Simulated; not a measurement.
## Troubleshooting: Ni

System: Ni, an experimental structure (space group Fm-3m); the cell holds 1 atom. The computed pressure is over 10 GPa in size, so the cell is far from the computed equilibrium volume. Source: COD entry 9013033; it may be a high-temperature, high-pressure or metastable form.

All numbers below come from DFT, PBE, PAW, plane waves, scalar-relativistic in a development build ahead of 0.2.0.

```yaml
crystal:
  lattice:
    - [0.0, 1.8015, 1.8015]
    - [1.8015, 0.0, 1.8015]
    - [1.8015, 1.8015, 0.0]
  atoms:
    - { symbol: Ni, position: [0.0, 0.0, 0.0], spin: 2.0 }
magnetization:
  spin_polarized: true
hamiltonian:
  xc: pbe
  pseudopotentials: { kind: paw }
basis:
  ecutwfc: 420
kpoints:
  mp_grid: { grid: [12, 12, 12] }
scf:
  occupations: { method: fermi_dirac, width: 0.1 }
  lower_state_search: "off"
  algorithm: density_mixing
  max_iter: 60
  mixing: { algorithm: anderson, ndim: 1, beta: 0.7, preconditioner: kerker }
output:
  forces: true
  stress: true
```

The starting density is a sum of atomic densities.

With one magnetic atom in the cell its copies can only be parallel; orders in a larger cell may lie lower. Only one magnetic start was run, with no search, so the state need not be the lowest.

Command:
```sh
dft run input.yaml --threads 2 --pin off --max-ram 5120MiB --backend cpu --events-out ev --progress --plain --runs-dir out
```

Wall time and machine: 7.5 s on 2 threads of Arm Neoverse V2 (shared host), peak memory 0.23 GiB.

```
iteration  Harris–Foulkes energy + 5840 (eV)  largest residual (eV)  M (μB)  absolute moment (μB)
        1                             0.5498               1.43e+00    0.95                  1.06
        2                             0.5382               2.48e-02    0.75                  0.95
        3                             0.2988               1.46e-01    0.74                  0.87
        4                             0.4557               2.38e-01    0.69                  0.82
        5                             0.2968               1.43e-02    0.68                  0.80
        6                             0.2931               4.19e-02    0.71                  0.80
       12                             0.2552               5.43e-01    0.68                  0.78
       17                            -2.1446               1.02e+01    0.43                  0.53
       22                           -27.6600               9.31e+01    0.15                  0.17
       26                           -44.2161               1.28e+02    0.01                  0.01
       28                           -44.9154               1.27e+02    0.00                  0.00
       33                           -43.9778               1.27e+02    0.00                  0.00
       39                           -43.9348               1.26e+02    0.00                  0.00
       44                           -44.6490               1.26e+02    0.00                  0.00
       49                           -43.9338               1.26e+02    0.00                  0.00
       55                           -43.9342               1.26e+02    0.00                  0.00
       56                           -44.6521               1.26e+02    0.00                  0.00
       57                           -43.9341               1.26e+02    0.00                  0.00
       58                           -44.6522               1.26e+02    0.00                  0.00
       59                           -43.9401               1.26e+02    0.00                  0.00
       60                           -44.6565               1.26e+02    0.00                  0.00
```

The run ends with: did not converge after 60 iterations: dr2 = 1.26e2 (threshold 1.00e-7), under the density mixer `anderson` [...]

Q: What is the cause, and what cures it?

A: The run falls into a cycle of 2 steps and the residual stays around 1e+02 eV: the energy estimate swings by 0.72 eV, as each step overshoots and the next one undoes it. The setting at fault is “linear mixing, β 0.7, Kerker”: with the default settings (MSR1 mixing, preconditioner none) the same cell converges in 8 iterations, spin-polarised, site moments Ni1 0.72 μB, total 0.68 μB per cell, no gap on the k-mesh. Simple mixing is stable only while β stays under 2 divided by the largest eigenvalue of the (preconditioned) dielectric matrix; here it overshoots. Changes that cure it: mixing history raised to 8 (14 iterations); a switch to direct minimisation allowed after 20 iterations, with a limit of 60 (27 iterations). Makes the iteration stable but too slow for the limit: β lowered to 0.175 (not converged after 60 iterations). No help: preconditioner removed (cycles, last residual 5e+02 eV).
